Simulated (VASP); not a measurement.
# ScS (Fm-3m) in VASP: notebook

One crystal, ScS, is run at these levels: PBEsol; tasks: relaxation of cell and atoms.

All numbers are computed with VASP 6.6.1; they aren't measurements. Logs are shortened: lines on timing, memory, paths and dates and some standing lists are left out, and cuts for length are marked.

## 1. The structure

The structure is cubic, space group Fm-3m (No. 225). Conventional cell: a = 5.166 Å, b = 5.166 Å, c = 5.166 Å, α = 90.00°, β = 90.00°, γ = 90.00°. Sc (site symmetry m-3m) is surrounded by 6 S at 2.58 Å. S (site symmetry m-3m) is surrounded by 6 Sc at 2.58 Å.

## 2. Relaxation of cell and atoms, PBEsol

File INCAR:

```
SYSTEM = ScS
PREC = Accurate
ENCUT = 520
EDIFF = 1E-7
ISMEAR = 0
SIGMA = 0.1
LREAL = .FALSE.
LASPH = .TRUE.
NELM = 60
ALGO = Fast
ISIF = 3
LWAVE = .FALSE.
LCHARG = .FALSE.
GGA = PS
IBRION = 2
NSW = 80
EDIFFG = -0.002
```

File KPOINTS:

```
regular mesh
0
G
  6 6 6
  0 0 0
```

File POSCAR:

```
ScS
1.0
    0.0000000000      2.5830000000      2.5830000000
    2.5830000000      0.0000000000      2.5830000000
    2.5830000000      2.5830000000      0.0000000000
Sc S
1 1
Direct
    0.5000000000      0.5000000000      0.5000000000
    0.0000000000      0.0000000000      0.0000000000
```

Potentials or basis: VASP PAW PBE potentials, release 64 (Sc_sv, S).

Command:

```console
$ cat potpaw_PBE.64/Sc_sv/POTCAR potpaw_PBE.64/S/POTCAR > POTCAR
$ mpirun -np 1 vasp_std > vasp.out
```

OUTCAR:

```text
SYSTEM = ScS
   PREC = Accurate
   ENCUT = 520
   EDIFF = 1E-7
   ISMEAR = 0
   LREAL = .FALSE.
   LASPH = .TRUE.
   NELM = 60
   ISIF = 3
   GGA = PS
   IBRION = 2
   NSW = 80
   EDIFFG = -0.002

 ion  position               nearest neighbor table
   1  0.500  0.500  0.500-   2 2.58   2 2.58   2 2.58   2 2.58   2 2.58   2 2.58
   2  0.000  0.000  0.000-   1 2.58   1 2.58   1 2.58   1 2.58   1 2.58   1 2.58

  LATTYP: Found a face centered cubic cell.
 ALAT       =     5.1660000000

  Lattice vectors:

 A1 = (   0.0000000000,   2.5830000000,   2.5830000000)
 A2 = (   2.5830000000,   0.0000000000,   2.5830000000)
 A3 = (   2.5830000000,   2.5830000000,   0.0000000000)

Analysis of symmetry for initial positions (statically):
=====================================================================
 Subroutine PRICEL returns:
 Original cell was already a primitive cell.

 Routine SETGRP: Setting up the symmetry group for a
 face centered cubic supercell.

 Subroutine GETGRP returns: Found 48 space group operations
 (whereof 48 operations were pure point group operations)
 out of a pool of 48 trial point group operations.

The static configuration has the point symmetry O_h .

Analysis of symmetry for dynamics (positions and initial velocities):
=====================================================================
 Subroutine PRICEL returns:
 Original cell was already a primitive cell.

 Routine SETGRP: Setting up the symmetry group for a
 face centered cubic supercell.

 Subroutine GETGRP returns: Found 48 space group operations
 (whereof 48 operations were pure point group operations)
 out of a pool of 48 trial point group operations.

The dynamic configuration has the point symmetry O_h .

 Subroutine INISYM returns: Found 48 space group operations
 (whereof 48 operations are pure point group operations),
 and found     1 'primitive' translations

----------------------------------------------------------------------------------------

                                     Primitive cell

  volume of cell :      34.4670

  direct lattice vectors                    reciprocal lattice vectors
     0.000000000  2.583000000  2.583000000    -0.193573364  0.193573364  0.193573364
     2.583000000  0.000000000  2.583000000     0.193573364 -0.193573364  0.193573364
     2.583000000  2.583000000  0.000000000     0.193573364  0.193573364 -0.193573364

  length of vectors
     3.652913632  3.652913632  3.652913632     0.335278902  0.335278902  0.335278902

  position of ions in fractional coordinates (direct lattice)
     0.500000000  0.500000000  0.500000000
     0.000000000  0.000000000  0.000000000

  ion indices of the primitive-cell ions
   primitive index   ion index
                 1           1
                 2           2

----------------------------------------------------------------------------------------

 KPOINTS: regular mesh

Automatic generation of k-mesh.
 Grid dimensions read from file:
 generate k-points for:    6    6    6

 Generating k-lattice:

  Cartesian coordinates                     Fractional coordinates (reciprocal lattice)
    -0.032262227  0.032262227  0.032262227     0.166666667  0.000000000  0.000000000
     0.032262227 -0.032262227  0.032262227     0.000000000  0.166666667  0.000000000
     0.032262227  0.032262227 -0.032262227     0.000000000  0.000000000  0.166666667

  Length of vectors
     0.055879817  0.055879817  0.055879817

  Shift w.r.t. Gamma in fractional coordinates (k-lattice)
     0.000000000  0.000000000  0.000000000

 Subroutine IBZKPT returns following result:
 ===========================================

 Found     16 irreducible k-points:

 Following reciprocal coordinates:
            Coordinates               Weight
  0.000000  0.000000  0.000000      1.000000
  0.166667  0.000000  0.000000      8.000000
  0.333333  0.000000  0.000000      8.000000
  0.500000  0.000000  0.000000      4.000000
  0.166667  0.166667  0.000000      6.000000
  0.333333  0.166667  0.000000     24.000000
[... 8 lines left out ...]
 -0.333333  0.333333  0.166667     24.000000
 -0.333333  0.500000  0.166667     12.000000
   k-points           NKPTS =     16   k-points in BZ     NKDIM =     16   number of bands    NBANDS=     12
   number of dos      NEDOS =    301   number of ions     NIONS =      2
   total plane-waves  NPLWV =  21952
   dimension x,y,z NGX =    28 NGY =   28 NGZ =   28
   dimension x,y,z NGXF=    56 NGYF=   56 NGZF=   56
   ions per type =               1   1
   NGX,Y,Z   is equivalent  to a cutoff of  12.74, 12.74, 12.74 a.u.
   NGXF,Y,Z  is equivalent  to a cutoff of  25.49, 25.49, 25.49 a.u.
 SYSTEM =  ScS
   PREC   = accura    normal or accurate (medium, high low for compatibility)
   ISTART =      0    job   : 0-new  1-cont  2-samecut
   ICHARG =      2    charge: 1-file 2-atom 10-const
   ISPIN  =      1    spin polarized calculation?
   LNONCOLLINEAR =      F non collinear calculations
   LSORBIT =      F    spin-orbit coupling
   LASPH  =      T    aspherical Exc in radial PAW
   ENCUT  =  520.0 eV  38.22 Ry    6.18 a.u.   6.79  6.79  6.79*2*pi/ulx,y,z
   NELM   =     60;   NELMIN=  2; NELMDL= -5     # of ELM steps
   EDIFF  = 0.1E-06   stopping-criterion for ELM
   LREAL  =      F    real-space projection
   EDIFFG = -.2E-02   stopping-criterion for IOM
   NSW    =     80    number of steps for IOM
   IBRION =      2    ionic relax: 0-MD 1-quasi-New 2-CG
   NFREE  =      1    steps in history (QN), initial steepest desc. (CG)
   ISIF   =      3    stress and relaxation
   ISYM   =      2    0-nonsym 1-usesym 2-fastsym
   POTIM  = 0.5000    time-step for ionic-motion
   TEBEG  =    0.0;   TEEND  =   0.0 temperature during run
   PSTRESS=    0.0 pullay stress
   NELECT =      17.0000    total number of electrons
   NUPDOWN=      -1.0000    fix difference up-down
   EMIN   =  10.00;   EMAX   =-10.00  energy-range for DOS
   EFERMI =   0.00;   METHOD = LEGACY
   ISMEAR =     0;   SIGMA  =   0.10  broadening in eV -4-tet -1-fermi 0-gaus
   EFERMI_NEDOS =   21; number of points for ismear=-14 and -15
   IALGO  =     68    algorithm
   IMIX   =      4    mixing-type and parameters
     AMIX     =   0.40;   BMIX     =  1.00
     AMIX_MAG =   1.60;   BMIX_MAG =  1.00
  volume/ion in A,a.u.               =      17.23       116.30
  Fermi-wavevector in a.u.,A,eV,Ry     =   1.293471  2.444306 22.763465  1.673068
  Thomas-Fermi vector in A             =   2.425115
   LORBIT       =      0    0 simple, 1 ext, 2 COOP (PROOUT), +10 PAW based schemes
   GGA     = PS    functional components
   LHFCALC =     F    Hartree Fock is set to
   AEXX    =    0.0000 exact exchange contribution
   IVDW    =     0    specifies the selected vdW correction
   LEPSILON=     F    determine dielectric tensor
   LRPA    =     F    only Hartree local field effects (RPA)
 conjugate gradient relaxation of ions
 non-spin polarized calculation
 RMM-DIIS sequential band-by-band and
 Gauss-broadening in eV      SIGMA  =   0.10
  energy-cutoff  :      520.00
  volume of cell :       34.47
 maximum number of plane-waves:       941
   NGX = 13   NGY = 13   NGZ = 13

--------------------------------------- Ionic step        1  -------------------------------------------

 number of electron      17.0000001 magnetization

 Free energy of the ion-electron system (eV)
  ---------------------------------------------------
  ext. energy  EPLUGINS =         0.00000000
  ---------------------------------------------------
  free energy    TOTEN  =       -14.98235418 eV

  energy without entropy =      -14.97749966  energy(sigma->0) =      -14.97992692

------------------------ aborting loop because EDIFF is reached ----------------------------------------

  FORCE on cell =-STRESS in cart. coord.  units (eV):
  Direction    XX          YY          ZZ          XY          YZ          ZX
  --------------------------------------------------------------------------------------
  -------------------------------------------------------------------------------------
  Total       -0.1859590     -0.1859590     -0.1859590      0.0000000      0.0000000      0.0000000
  in kB       -8.6441948     -8.6441948     -8.6441948      0.0000000      0.0000000      0.0000000
  external PRESSURE =      -8.6441948 kB  Pullay stress =       0.0000000 kB

 VOLUME and BASIS-vectors are now :
 -----------------------------------------------------------------------------
  energy-cutoff  :      520.00
  volume of cell :       34.47
      direct lattice vectors                 reciprocal lattice vectors
     0.000000000  2.583000000  2.583000000    -0.193573364  0.193573364  0.193573364
     2.583000000  0.000000000  2.583000000     0.193573364 -0.193573364  0.193573364
     2.583000000  2.583000000  0.000000000     0.193573364  0.193573364 -0.193573364
[... 37 lines left out ...]
 POSITION                                       TOTAL-FORCE (eV/Angst)
 -----------------------------------------------------------------------------------
      2.57141      2.57141      2.57141         0.000000     -0.000000      0.000000
      5.14283      2.57141      2.57141        -0.000000      0.000000     -0.000000
 -----------------------------------------------------------------------------------
    total drift:                                0.000000      0.000000      0.000000

  FREE ENERGIE OF THE ION-ELECTRON SYSTEM (eV)
  ---------------------------------------------------
  free  energy   TOTEN  =       -14.9827350942 eV

  energy  without entropy=      -14.9778333168  energy(sigma->0) =      -14.98028421

--------------------------------------- Ionic step        3  -------------------------------------------

 number of electron      17.0000000 magnetization

 Free energy of the ion-electron system (eV)
  ---------------------------------------------------
  ext. energy  EPLUGINS =         0.00000000
  ---------------------------------------------------
  free energy    TOTEN  =       -14.98309849 eV

  energy without entropy =      -14.97821576  energy(sigma->0) =      -14.98065713

 E-fermi :   7.7695     XC(G=0): -11.0992

 val. band max:        7.5352925996   @ k =   0.5000   0.3333   0.1667
 cond. band min:       7.7934407018   @ k =   0.1667   0.0000   0.0000
 fundamental gap:      0.2581481023
 Fermi energy:         7.7694745333

 k-point     1 :       0.0000    0.0000    0.0000
  band No.  band energies     occupation
      1     -42.3060      2.00000
      2     -21.0095      2.00000
      3     -21.0095      2.00000
      4     -21.0095      2.00000
      5      -7.8678      2.00000
      6       4.8090      2.00000
      7       4.8090      2.00000
      8       4.8090      2.00000
      9       7.3853      2.00000
     10       7.3853      2.00000
     11       7.3853      2.00000
     12       7.9113      0.04484

 k-point     2 :       0.1667    0.0000    0.0000
  band No.  band energies     occupation
      1     -42.3012      2.00000
      2     -21.0636      2.00000
      3     -21.0143      2.00000
      4     -21.0143      2.00000
      5      -7.5528      2.00000
      6       3.2205      2.00000
      7       4.0090      2.00000
      8       4.0090      2.00000
      9       7.7934      0.73466
     10       7.8314      0.38124
     11       7.8314      0.38124
     12       9.0954      0.00000
[... 230 lines left out ...]
 POSITION                                       TOTAL-FORCE (eV/Angst)
 -----------------------------------------------------------------------------------
      2.57616      2.57616      2.57616        -0.000000     -0.000000      0.000000
      0.00000      0.00000      0.00000         0.000000      0.000000     -0.000000
 -----------------------------------------------------------------------------------
    total drift:                                0.000000      0.000000      0.000000

  FREE ENERGIE OF THE ION-ELECTRON SYSTEM (eV)
  ---------------------------------------------------
  free  energy   TOTEN  =       -14.9830984917 eV

  energy  without entropy=      -14.9782157648  energy(sigma->0) =      -14.98065713

 reached required accuracy - stopping structural energy minimisation
```

It took 25 s on 1 thread of AMD EPYC 7R13 (Zen 3), shared host; peak memory 0.13 GiB.

What came out:

```
Free energy                            : -14.9831 eV
Relaxed volume                         : 17.10 Å³/atom
Relaxed cell                           : a = 3.643 Å, b = 3.643 Å, c = 3.643 Å, α = 60.00°, β = 60.00°, γ = 60.00°
Space group after relaxing (to 0.05 Å) : Fm-3m (No. 225)
Energy gained by relaxing              : 0.4 meV/atom
Ionic steps                            : 3
Pressure after relaxing                : 0.0 GPa
Band gap on the k mesh                 : none (metal or under the smearing width)
```

The path:
```tsv
step	energy change (eV)	largest force (eV/Å)	pressure (GPa)	volume (Å³)
1	0.0000	0.0000	-0.86	34.47
2	-0.0004	0.0000	0.62	34.01
3	-0.0007	0.0000	0.00	34.19
```

Final structure:
```
Sc S
1.0
     0.00000    2.57616    2.57616
     2.57616    0.00000    2.57616
     2.57616    2.57616    0.00000
Sc S
1 1
Direct
  0.50000 0.50000 0.50000
  0.00000 0.00000 0.00000
```

Caveat: the PAW data sets were made with another functional, which shifts forces and pressure a little.

## 3. Relaxation of cell and atoms, PBEsol

This run uses another cell than the first one, of 17.10 Å³/atom, 0.992 times its volume.

INCAR is that of step 2.

KPOINTS is that of step 2.

File POSCAR:

```
ScS                                     
1.0
    0.0000000000      2.5761578144      2.5761578144
    2.5761578144      0.0000000000      2.5761578144
    2.5761578144      2.5761578144      0.0000000000
  Sc              S             
     1     1
Direct
     0.5000000000000000    0.5000000000000000    0.5000000000000000
     0.0000000000000000    0.0000000000000000    0.0000000000000000
```

Potentials or basis: VASP PAW PBE potentials, release 64 (Sc_sv, S).

Command:

```console
$ cat potpaw_PBE.64/Sc_sv/POTCAR potpaw_PBE.64/S/POTCAR > POTCAR
$ mpirun -np 1 vasp_std > vasp.out
```

Run time: 24 s. Hardware: 1 thread of AMD EPYC 7R13 (Zen 3), shared host; peak memory 0.12 GiB.

The run converged. Its results:

```yaml
Free_energy: -14.9830 eV
Pressure_after_relaxing: 0.0 GPa
Band_gap_on_the_k_mesh: none (metal or under the smearing width)
```

Final structure:
```
Sc S
1.0
     0.00000    2.57616    2.57616
     2.57616    0.00000    2.57616
     2.57616    2.57616    0.00000
Sc S
1 1
Direct
  0.50000 0.50000 0.50000
  0.00000 0.00000 0.00000
```

Levels at points of the mesh, in eV from the Fermi level:
```csv
k point,band 6,band 7,band 8,band 9,band 10,band 11
"(0.00, 0.00, 0.00)",-2.96,-2.96,-2.96,-0.38,-0.38,-0.38
"(0.50, 0.00, 0.00)",-7.64,-5.06,-5.06,1.77,1.77,2.04
"(0.50, 0.50, 0.00)",-6.45,-4.24,-4.24,-2.33,1.04,2.37
```

Caveat: the relaxation stopped at its first step, so nothing moved; the PAW data sets were made with another functional, which shifts forces and pressure a little.
